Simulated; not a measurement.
In2Au under pressure

These are results of an electronic-structure code, DFT PBE, scalar-relativistic, plane waves, PAW, not measurements. Run with 420 eV cutoff, 12×12×12 k-mesh, Gaussian smearing of 0.10 eV, no spin polarisation.

The relaxed crystal:

```xyz
3
Lattice="0.0000 3.3474 3.3474 3.3474 0.0000 3.3474 3.3474 3.3474 0.0000" Properties=species:S:1:pos:R:3 pbc="T T T"
In    1.6737    1.6737    1.6737
In    5.0210    5.0210    5.0210
Au    0.0000    0.0000    0.0000
```

Cell and atoms are relaxed at each pressure within the symmetry of the start, at zero temperature, so transitions that lower the symmetry aren't seen. The k-mesh given is that at zero pressure and may differ at others. a, b and c are the lengths of the cell vectors above.

Spin–orbit coupling is left out, which can shift energies with elements as heavy as these.

```
P (GPa) V (Å³/atom) V/V0  a (Å) b (Å) c (Å)
     -3        26.80  1.072  4.844  4.844  4.844
      0        25.00  1.000  4.734  4.734  4.734
      3        23.79  0.951  4.656  4.656  4.656
      8        22.35  0.894  4.560  4.560  4.560
     15        21.02  0.841  4.468  4.468  4.468
     30        19.25  0.770  4.339  4.339  4.339
     60        17.20  0.688  4.179  4.179  4.179
```

**Question.** What bulk modulus and pressure derivative fit these points?

**Answer.** A third-order Birch–Murnaghan fit gives B0 = 51 GPa and B0' = 6.3.

Timing: 7 of the runs behind this (inputs of 3 atoms) took 9 to 35 s of wall time each (median 29 s), on 1 to 2 threads of Arm Neoverse V2 (where recorded). Of these: PBE cell relaxation, 9 s on 2 threads. Some hosts were shared with other jobs. The program was a development build.
